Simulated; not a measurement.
# NbPd3: strain energy, fitted

NbPd3, I4/mmm, a = 3.877 Å, c = 7.966 Å. The structure is a COD entry; whether it is the stable form wasn't checked. The program: PBEsol, PAW, 420 eV, Γ-centred 10×10×6 mesh on 8 atoms, Gaussian smearing 0.10 eV; no spin polarisation. Series: strain along c alone, the other axes held, atoms fixed by symmetry; x is the strain in per cent. y is the free energy over the unstrained cell, V0 = 14.971 Å³/atom.

```tsv
x (%)	y (meV/atom)
-3.0	?
-2.0	6.27
-1.0	1.51
0.0	0.00
1.0	1.58
2.0	6.08
3.0	13.33
```

Problem. Fit y = c2 x² + c3 x³ to the other rows, turn c2 into a modulus, and predict the missing energy.

Solution. Least squares on the rows shown. y = 1.536 x² − 0.01724 x³. In eV per unit strain² c2 is 15.36; this is C33 with relaxed ions (E = ½ C33 V0 ε²): 2 × 15.36 × 160.2 / (14.971) = 329 GPa. The unstrained cell keeps some stress along the strain, worth a slope of 0.06 meV/atom per %, which the form leaves out. At x = -3.0 the fit asked for gives 14.29 meV/atom. The run gave 14.47 meV/atom, so the fit is 0.18 meV/atom too low, 1.2 % of the span of the series, against an rms of 0.05 meV/atom on the fitted rows. The row lies outside the fitted range. With a term in x⁴ added, a fit to the same known rows predicts 13.95 meV/atom, further off still.

Cost: 7 of the runs behind this (PBEsol single point; inputs of 8 atoms) needed 32 to 70 s of wall time each (median 49 s), on one thread of Arm Neoverse V1 or Arm Neoverse V2. Launch command: `dft run input.yaml --threads 1 --pin off --max-ram 2560MiB --backend cpu --events-out ev --progress --plain --runs-dir out`. The hosts were shared with other jobs. The program was a development build.
